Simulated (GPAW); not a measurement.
# MnAu (P4/mmm) in GPAW: reference runs

Aim: a first look at MnAu with PBE, on the cell as given and on a disturbed one.

All numbers are computed with GPAW 26.7.0; they aren't measurements. Logs are shortened: lines on timing, memory, paths and dates and some standing lists are left out, and cuts for length are marked. The log counts tension as positive stress, the text compression.

## 1. The crystal as given

Symmetry: P4/mmm, No. 123, tetragonal system. The conventional cell has a = 3.189 Å, b = 3.189 Å, c = 3.310 Å, α = 90.00°, β = 90.00°, γ = 90.00°. Around Au (site symmetry 4/mmm) lie 8 Mn at 2.80 Å and 4 Au at 3.19 Å. Around Mn (site symmetry 4/mmm) lie 8 Au at 2.80 Å and 4 Mn at 3.19 Å.

The cell comes from a database or a generator and needn't be the stable form of this composition.

## 2. Single point, PBE, collinear spin, ferromagnetic start

Input file run.py:

```python
from ase import Atoms
from ase.dft.bandgap import bandgap
from ase.io import write
from ase.units import Bohr, GPa
from gpaw import GPAW, PW
from gpaw.elf import elf_from_dft_calculation

atoms = Atoms(['Au', 'Mn'],
              cell=[[3.188725, 0.0, 0.0],
                    [0.0, 3.188725, 0.0],
                    [0.0, 0.0, 3.309863]],
              scaled_positions=[[0.0, 0.0, 0.0],
                                [0.5, 0.5, 0.5]],
              pbc=True)
atoms.set_initial_magnetic_moments([0.0, 4.0])

calc = GPAW(mode=PW(600),
            xc='PBE',
            kpts={'size': (8, 8, 8), 'gamma': True},
            occupations={'name': 'fermi-dirac', 'width': 0.05},
            nbands=26,
            convergence={'density': 1e-05, 'energy': 1e-05},
            maxiter=150,
            txt='gpaw.txt')
atoms.calc = calc
energy = atoms.get_potential_energy()
forces = atoms.get_forces()
stress = atoms.get_stress()
calc.write('gs.gpw')
write('result.traj', atoms)
print(f'Energy: {energy:.6f} eV')
print('Forces (eV/A):')
print(forces.round(4))
print('Stress (GPa):', (stress / GPa).round(3))
print('Moments:', calc.get_magnetic_moments().round(3))
print('Fermi level:', round(calc.get_fermi_level(), 4), 'eV')
print(f'Gap: {bandgap(calc)[0]:.4f} eV, direct: {bandgap(calc, direct=True)[0]:.4f} eV')

# fields on the real-space grid
write('density.cube', atoms, data=calc.get_pseudo_density() * Bohr**3)
write('potential.cube', atoms, data=calc.get_electrostatic_potential())
write('spin.cube', atoms, data=(calc.get_pseudo_density(spin=0) - calc.get_pseudo_density(spin=1)) * Bohr**3)
write('elf.cube', atoms, data=elf_from_dft_calculation(calc).data)
```

Potentials or basis: GPAW PAW data sets (gpaw-data 1.2.1), pw.

Launch:

```bash
OMP_NUM_THREADS=1 python run.py
```

gpaw.txt:

```text
__  _  _
 | _ |_)|_||  |
 |__||  | ||/\| - 26.7.0

Input parameters:
  mode=PW(ecut=600.0),
  convergence={'density': 1e-05, 'energy': 1e-05},
  kpts=MonkhorstPack(size=(8, 8, 8), gamma=True),
  maxiter=150,
  nbands=26,
  occupations=Occupations(name='fermi-dirac', width=0.05),
  xc=XC(name='PBE')

Diagonalizing LCAO Hamiltonian
Converting LCAO to pw mode
   .-------.
  /|       |
 * |       |
 | |  Mn   |
 | .-------.
 |/       /
 Au------*

Atoms  # Å, Bohr magnetons
|   | symbol |        x |        y |        z |    initial magnetic moments |
|---|--------|----------|----------|----------|-----------------------------|
| 0 |     Au | 0.000000 | 0.000000 | 0.000000 | ( 0.0000,  0.0000,  0.0000) |
| 1 |     Mn | 1.594362 | 1.594362 | 1.654931 | ( 0.0000,  0.0000,  4.0000) |

Unit cell  # Å
| periodic |        x |        y |        z |  lengths |    angles |
|----------|----------|----------|----------|----------|-----------|
|      yes | 3.188725 | 0.000000 | 0.000000 | 3.188725 | 90.000000 |
|      yes | 0.000000 | 3.188725 | 0.000000 | 3.188725 | 90.000000 |
|      yes | 0.000000 | 0.000000 | 3.309863 | 3.309863 | 90.000000 |

Number of symmetries: 16
Symmetry operations  # r_c * U_cc + t_c -> r_c
|    | kind |            matrix            |
|----|------|------------------------------|
|  0 |  E   |  1, 0, 0,  0, 1, 0,  0, 0, 1 |
|  1 |  σ   |  1, 0, 0,  0, 1, 0,  0, 0,-1 |
|  2 |  σ   |  1, 0, 0,  0,-1, 0,  0, 0, 1 |
|  3 |  C2  |  1, 0, 0,  0,-1, 0,  0, 0,-1 |
|  4 |  σ   |  0, 1, 0,  1, 0, 0,  0, 0, 1 |
|  5 |  C2  |  0, 1, 0,  1, 0, 0,  0, 0,-1 |
|  6 |  C4  |  0, 1, 0, -1, 0, 0,  0, 0, 1 |
|  7 |  S4  |  0, 1, 0, -1, 0, 0,  0, 0,-1 |
|  8 |  C4  |  0,-1, 0,  1, 0, 0,  0, 0, 1 |
|  9 |  S4  |  0,-1, 0,  1, 0, 0,  0, 0,-1 |
| 10 |  σ   |  0,-1, 0, -1, 0, 0,  0, 0, 1 |
| 11 |  C2  |  0,-1, 0, -1, 0, 0,  0, 0,-1 |
| 12 |  σ   | -1, 0, 0,  0, 1, 0,  0, 0, 1 |
| 13 |  C2  | -1, 0, 0,  0, 1, 0,  0, 0,-1 |
| 14 |  C2  | -1, 0, 0,  0,-1, 0,  0, 0, 1 |
| 15 |  i   | -1, 0, 0,  0,-1, 0,  0, 0,-1 |

BZ-sampling:
  Number of BZ points: 512
  Number of IBZ points: 75

  Monkhorst-Pack size: [8, 8, 8]
  Monkhorst-Pack shift: [0.0625, 0.0625, 0.0625]

K-points  # in reciprocal-cell coordinates
|     |                                coordinates |     weight |
|-----|--------------------------------------------|------------|
|   0 | (  0.00000000,   0.00000000,   0.00000000) | 0.00195312 |
|   1 | (  0.00000000,   0.00000000,   0.12500000) | 0.00390625 |
|   2 | (  0.00000000,   0.00000000,   0.25000000) | 0.00390625 |
|   3 | (  0.00000000,   0.00000000,   0.37500000) | 0.00390625 |
|   4 | (  0.00000000,   0.00000000,   0.50000000) | 0.00195312 |
|   5 | (  0.12500000,   0.00000000,   0.00000000) | 0.00781250 |
|   6 | (  0.12500000,   0.00000000,   0.12500000) | 0.01562500 |
|   7 | (  0.12500000,   0.00000000,   0.25000000) | 0.01562500 |
|   8 | (  0.12500000,   0.00000000,   0.37500000) | 0.01562500 |
|   9 | (  0.12500000,   0.00000000,   0.50000000) | 0.00781250 |
| ... |                                            |            |
|  74 | (  0.50000000,   0.50000000,   0.50000000) | 0.00195312 |

Plane wave coefficients: 1144
Cutoff: 600.0 eV

Spin-components: 2 (collinear spins)
Bands:           26
Projectors:      12
Spin-degeneracy: 1
Datatype:        complex128

Parallelization:
  kpt:    1
  domain: 1
  band:   1

Density:
  Valence electrons: 26.0
  Components: 2
  Grid points: [20 20 20]
  Charge: 0.0  # |e|

Potential:
  Grid points: [20 20 20]

species:
  Au:
    name:    Gold
    Z:       79.0
    valence: 11
    core:    68
    charge:  0.0  # [|e|]
    compensation charges:
      type: gauss
      rc: 0.42  # [Å]
      lmax: 2
    cutoffs:
      filter: 2.33  # [Å]
      core: 2.81  # [Å]
    projectors
    | kind |    occ | energy [eV] | rcut [Å] |
    |------|--------|-------------|----------|
    |   6s |  1.000 |      -5.728 |    1.323 |
    |   6p |  0.000 |      -0.775 |    1.323 |
    |   5d | 10.000 |      -6.891 |    1.323 |
    |    s |        |      21.484 |    1.323 |
    |    p |        |      26.436 |    1.323 |
    |    d |        |      20.321 |    1.323 |

    Using partial waves for Au as LCAO basis

  Mn:
    name:    Manganese
    Z:       25.0
    valence: 15
    core:    10
    charge:  0.0  # [|e|]
    compensation charges:
      type: gauss
      rc: 0.38  # [Å]
      lmax: 2
    cutoffs:
      filter: 2.14  # [Å]
      core: 0.86  # [Å]
    projectors
    | kind |    occ | energy [eV] | rcut [Å] |
    |------|--------|-------------|----------|
    |   3s |  2.000 |     -85.859 |    1.275 |
    |   4s |  2.000 |      -5.106 |    1.275 |
    |   3p |  6.000 |     -54.597 |    1.281 |
    |   4p |  0.000 |      -1.371 |    1.281 |
    |   3d |  5.000 |      -6.771 |    1.138 |
    |    d |        |      20.441 |    1.138 |

    Using partial waves for Mn as LCAO basis

Reference energy: -548112.359182  # eV

eigensolver:
  PPCG
  Converge bands: occupied
  niter=2

density mixing:
  MSR1-Mixer
  Pratt-step length: 0.05
  Maximum mixing coefficient: 0.75
  Old densities: 10
  SVD Regularization: 0.005
  Good broyden scale: 1.0
  Trust region scale: 1.0
  Backstep threshold: 4.0
  History deletion threshold: 6.0
  Fourier metric: weight=20.0, sigma=0.015

occupation numbers:
  Fermi-Dirac:
    width: 0.0500  # eV

poisson solver:
  ecut: 4800.0  # eV

xc functional:
  name: PBE with 2 nearest neighbor stencil

convergence criteria:
- Maximum integral of absolute [dens]ity change: 1e-05 electrons / valence electron
- Maximum [total energy] change in last 3 cyles: 1e-05 eV / valence electron
- Maximum integral of absolute [eigenst]ate change: 4e-08 eV^2 / valence electron
maximum number of iterations: 150

SCF iterations
|iter     | |      energy | eigst |  dens |  magmom |
|---------|-|-------------|-------|-------|---------|
|iter:   1| |  -14.501622 | -0.08 |       |  +4.0039|
|iter:   2| |  -13.535089 | -2.39 | -0.89 |  +3.9915|
|iter:   3| |  -12.906386 | -2.39 | -1.08 |  +3.9801|
|iter:   4| |  -12.808178 | -2.51 | -1.35 |  +3.9902|
|iter:   5| |  -12.815742 | -3.66 | -1.71 |  +4.0117|
|iter:   6| |  -12.825703 | -3.21 | -1.87 |  +4.0629|
|iter:   7| |  -12.825907 | -4.98 | -2.67 |  +4.0704|
|iter:   8| |  -12.825981 | -5.26 | -2.93 |  +4.0775|
|iter:   9| |  -12.825980c| -6.61 | -3.47 |  +4.0790|
|iter:  10| |  -12.825980c| -7.60c| -3.93 |  +4.0799|
|iter:  11| |  -12.825980c| -7.79c| -4.72 |  +4.0799|
|iter:  12| |  -12.825979c| -8.20c| -5.08c|  +4.0799|

Converged in 12 steps
Energy contributions relative to reference atoms: (reference = -548112.359182)

Energy contributions:
  Kinetic:          -6.842696
  Coulomb:           5.985787
  Zero:              0.328456
  External:          0.000000
  Xc:              -12.292676
  Entropy:          -0.009701
  Spinorbit:         0.000000
  ----------------------------
  Free energy:     -12.830830
  Extrapolated:    -12.825979

dipole moment: (-11.070976, -11.070976, -11.491556)  # |e|*Ang

Total magnetic moment: (0.000000, 0.000000, 4.079941)

Local magnetic moments
|        x |        y |        z |
|----------|----------|----------|
| 0.000000 | 0.000000 | 0.063470 |  # Au   0
| 0.000000 | 0.000000 | 3.804381 |  # Mn   1

Fermi level: 8.605
Eigenvalues  # (at kpt = [0.000, 0.000, 0.000])
| band index |      eig [eV] | occ [0-1] |      eig [eV] | occ [0-1] |
|------------|---------------|-----------|---------------|-----------|
|          0 |       -72.770 |     1.000 |       -68.510 |     1.000 |
|        ... |               |           |               |           |
|          5 |         2.421 |     1.000 |         2.717 |     1.000 |
|          6 |         2.421 |     1.000 |         2.750 |     1.000 |
|          7 |         4.240 |     1.000 |         4.611 |     1.000 |
|          8 |         4.240 |     1.000 |         4.611 |     1.000 |
|          9 |         4.419 |     1.000 |         4.756 |     1.000 |
|         10 |         6.105 |     1.000 |         9.401 |     0.000 |
|         11 |         6.270 |     1.000 |         9.563 |     0.000 |
|         12 |         7.062 |     1.000 |        10.462 |     0.000 |
|         13 |         7.103 |     1.000 |        10.462 |     0.000 |
|         14 |         7.103 |     1.000 |        10.467 |     0.000 |
|         15 |        14.036 |     0.000 |        14.478 |     0.000 |
|         16 |        15.143 |     0.000 |        15.588 |     0.000 |
|         17 |        15.143 |     0.000 |        15.588 |     0.000 |
|         18 |        19.657 |     0.000 |        20.892 |     0.000 |
|         19 |        21.615 |     0.000 |        22.703 |     0.000 |
|        ... |               |           |               |           |
|         25 |        32.624 |     0.000 |        33.002 |     0.000 |

No gap
No difference between direct/indirect transitions

Forces  # eV/Ang
|       x |       y |       z |
|---------|---------|---------|
| 0.00000 | 0.00000 | 0.00000 |  # Au   0
| 0.00000 | 0.00000 | 0.00000 |  # Mn   1

Stress tensor  # eV/Ang^3
|        x |        y |        z |
|----------|----------|----------|
| 0.004596 | 0.000000 | 0.000000 |
| 0.000000 | 0.004596 | 0.000000 |
| 0.000000 | 0.000000 | 0.009666 |

# Writing to gs.gpw (mode='')
```

It took 54 s on 1 thread of Intel Xeon Platinum 8488C (Sapphire Rapids), shared host; peak memory 0.23 GiB.

Results:

```
Free energy            : -12.8308 eV
Pressure               : -1.0 GPa
Band gap on the k mesh : none (metal or under the smearing width)
Net moment             : 4.08 μB per cell
Site moments           : Au +0.06; Mn +3.80 μB
```

Caveat: with these Cu and Au data sets, volumes or pressures lay over 1.5 % or 2 GPa off other programs in two to four cells of ten. Spin-orbit coupling is left out, which matters for the levels of Au.

## 3. Single point, PBE, collinear spin, ferromagnetic start (atoms moved at random, drawn with an rms of 0.05 Å)

run.py, as its differences from that of step 2:

```diff
@@ -3,5 +3,4 @@
 from ase.io import write
-from ase.units import Bohr, GPa
+from ase.units import GPa
 from gpaw import GPAW, PW
-from gpaw.elf import elf_from_dft_calculation
 
@@ -11,4 +10,4 @@
                     [0.0, 0.0, 3.309863]],
-              scaled_positions=[[0.0, 0.0, 0.0],
-                                [0.5, 0.5, 0.5]],
+              scaled_positions=[[-0.018408, -0.006436, 0.010024],
+                                [0.498924, 0.501591, 0.503432]],
               pbc=True)
@@ -37,7 +36 @@
 print(f'Gap: {bandgap(calc)[0]:.4f} eV, direct: {bandgap(calc, direct=True)[0]:.4f} eV')
-
-# fields on the real-space grid
-write('density.cube', atoms, data=calc.get_pseudo_density() * Bohr**3)
-write('potential.cube', atoms, data=calc.get_electrostatic_potential())
-write('spin.cube', atoms, data=(calc.get_pseudo_density(spin=0) - calc.get_pseudo_density(spin=1)) * Bohr**3)
-write('elf.cube', atoms, data=elf_from_dft_calculation(calc).data)
```

Potentials or basis: GPAW PAW data sets (gpaw-data 1.2.1), pw.

Launch:

```bash
OMP_NUM_THREADS=1 python run.py
```

gpaw.txt:

```text
__  _  _
 | _ |_)|_||  |
 |__||  | ||/\| - 26.7.0

Input parameters:
  mode=PW(ecut=600.0),
  convergence={'density': 1e-05, 'energy': 1e-05},
  kpts=MonkhorstPack(size=(8, 8, 8), gamma=True),
  maxiter=150,
  nbands=26,
  occupations=Occupations(name='fermi-dirac', width=0.05),
  xc=XC(name='PBE')

Diagonalizing LCAO Hamiltonian
Converting LCAO to pw mode
   .-------.
  /|       |
 * |       |
 | |  Mn   |
 | .-------Au
 |/       /
 *-------*

Atoms  # Å, Bohr magnetons
|   | symbol |         x |         y |        z |    initial magnetic moments |
|---|--------|-----------|-----------|----------|-----------------------------|
| 0 |     Au | -0.058698 | -0.020523 | 0.033178 | ( 0.0000,  0.0000,  0.0000) |
| 1 |     Mn |  1.590931 |  1.599436 | 1.666291 | ( 0.0000,  0.0000,  4.0000) |

Unit cell  # Å
| periodic |        x |        y |        z |  lengths |    angles |
|----------|----------|----------|----------|----------|-----------|
|      yes | 3.188725 | 0.000000 | 0.000000 | 3.188725 | 90.000000 |
|      yes | 0.000000 | 3.188725 | 0.000000 | 3.188725 | 90.000000 |
|      yes | 0.000000 | 0.000000 | 3.309863 | 3.309863 | 90.000000 |

Number of symmetries: 1
Symmetry operations  # r_c * U_cc + t_c -> r_c
|   | kind |            matrix            |
|---|------|------------------------------|
| 0 |  E   |  1, 0, 0,  0, 1, 0,  0, 0, 1 |

BZ-sampling:
  Number of BZ points: 512
  Number of IBZ points: 260

  Monkhorst-Pack size: [8, 8, 8]
  Monkhorst-Pack shift: [0.0625, 0.0625, 0.0625]

K-points  # in reciprocal-cell coordinates
|     |                                coordinates |     weight |
|-----|--------------------------------------------|------------|
|   0 | (  0.00000000,   0.00000000,   0.00000000) | 0.00195312 |
|   1 | (  0.00000000,   0.00000000,   0.12500000) | 0.00390625 |
|   2 | (  0.00000000,   0.00000000,   0.25000000) | 0.00390625 |
|   3 | (  0.00000000,   0.00000000,   0.37500000) | 0.00390625 |
|   4 | (  0.00000000,   0.00000000,   0.50000000) | 0.00195312 |
|   5 | (  0.00000000,   0.12500000,  -0.37500000) | 0.00390625 |
|   6 | (  0.00000000,   0.12500000,  -0.25000000) | 0.00390625 |
|   7 | (  0.00000000,   0.12500000,  -0.12500000) | 0.00390625 |
[... 104 lines left out ...]

xc functional:
  name: PBE with 2 nearest neighbor stencil

convergence criteria:
- Maximum integral of absolute [dens]ity change: 1e-05 electrons / valence electron
- Maximum [total energy] change in last 3 cyles: 1e-05 eV / valence electron
- Maximum integral of absolute [eigenst]ate change: 4e-08 eV^2 / valence electron
maximum number of iterations: 150

SCF iterations
|iter     | |      energy | eigst |  dens |  magmom |
|---------|-|-------------|-------|-------|---------|
|iter:   1| |  -14.498004 | -0.08 |       |  +4.0039|
|iter:   2| |  -13.527403 | -2.39 | -0.89 |  +3.9914|
|iter:   3| |  -12.898984 | -2.39 | -1.08 |  +3.9803|
|iter:   4| |  -12.800190 | -2.50 | -1.35 |  +3.9912|
|iter:   5| |  -12.807642 | -3.64 | -1.71 |  +4.0127|
|iter:   6| |  -12.817565 | -3.21 | -1.87 |  +4.0640|
|iter:   7| |  -12.817747 | -4.97 | -2.67 |  +4.0712|
|iter:   8| |  -12.817820c| -5.34 | -2.94 |  +4.0778|
|iter:   9| |  -12.817820c| -6.56 | -3.44 |  +4.0795|
|iter:  10| |  -12.817820c| -7.69c| -3.95 |  +4.0803|
|iter:  11| |  -12.817820c| -7.57c| -4.62 |  +4.0804|
|iter:  12| |  -12.817819c| -8.26c| -5.11c|  +4.0804|

Converged in 12 steps
Energy contributions relative to reference atoms: (reference = -548112.359182)

Energy contributions:
  Kinetic:          -6.680057
  Coulomb:           5.848185
  Zero:              0.328562
  External:          0.000000
  Xc:              -12.309707
  Entropy:          -0.009605
  Spinorbit:         0.000000
  ----------------------------
  Free energy:     -12.822622
  Extrapolated:    -12.817819

dipole moment: (10.358342, 10.829335, -11.065179)  # |e|*Ang

Total magnetic moment: (0.000000, 0.000000, 4.080414)

Local magnetic moments
|        x |        y |        z |
|----------|----------|----------|
| 0.000000 | 0.000000 | 0.064554 |  # Au   0
| 0.000000 | 0.000000 | 3.803587 |  # Mn   1

Fermi level: 8.606
Eigenvalues  # (at kpt = [0.000, 0.000, 0.000])
| band index |      eig [eV] | occ [0-1] |      eig [eV] | occ [0-1] |
|------------|---------------|-----------|---------------|-----------|
|          0 |       -72.767 |     1.000 |       -68.508 |     1.000 |
|        ... |               |           |               |           |
|          5 |         2.415 |     1.000 |         2.715 |     1.000 |
|          6 |         2.421 |     1.000 |         2.746 |     1.000 |
|          7 |         4.230 |     1.000 |         4.603 |     1.000 |
|          8 |         4.243 |     1.000 |         4.611 |     1.000 |
|          9 |         4.420 |     1.000 |         4.755 |     1.000 |
|         10 |         6.100 |     1.000 |         9.392 |     0.000 |
|         11 |         6.271 |     1.000 |         9.560 |     0.000 |
|         12 |         7.058 |     1.000 |        10.457 |     0.000 |
|         13 |         7.097 |     1.000 |        10.462 |     0.000 |
|         14 |         7.112 |     1.000 |        10.467 |     0.000 |
|         15 |        14.040 |     0.000 |        14.485 |     0.000 |
|         16 |        15.149 |     0.000 |        15.595 |     0.000 |
|         17 |        15.163 |     0.000 |        15.615 |     0.000 |
|         18 |        19.649 |     0.000 |        20.883 |     0.000 |
|         19 |        21.606 |     0.000 |        22.690 |     0.000 |
|        ... |               |           |               |           |
|         25 |        32.623 |     0.000 |        32.987 |     0.000 |

No gap
No difference between direct/indirect transitions

Forces  # eV/Ang
|        x |        y |        z |
|----------|----------|----------|
|  0.21502 |  0.10048 | -0.09301 |  # Au   0
| -0.21505 | -0.10049 |  0.09303 |  # Mn   1

Stress tensor  # eV/Ang^3
|         x |         y |        z |
|-----------|-----------|----------|
|  0.003784 | -0.000669 | 0.000626 |
| -0.000669 |  0.003232 | 0.000293 |
|  0.000626 |  0.000293 | 0.008229 |

# Writing to gs.gpw (mode='')
```

It took 2.9 min on 1 thread of Intel Xeon Platinum 8488C (Sapphire Rapids), shared host; peak memory 0.46 GiB.

What came out:

| Item | Value |
| --- | --- |
| Free energy | -12.8226 eV |
| Pressure | -0.8 GPa |
| Largest force | 0.255 eV/Å |
| Band gap on the k mesh | none (metal or under the smearing width) |
| Net moment | 4.08 μB per cell |
| Site moments | Au +0.06; Mn +3.80 μB |

Forces in eV/Å, atoms in the order of the input:
```
Au   0.215  0.100 -0.093
Mn  -0.215 -0.100  0.093
```

Caveat: with these Cu and Au data sets, volumes or pressures lay over 1.5 % or 2 GPa off other programs in two to four cells of ten. The run has no spin-orbit coupling, so splittings on Au are missing.
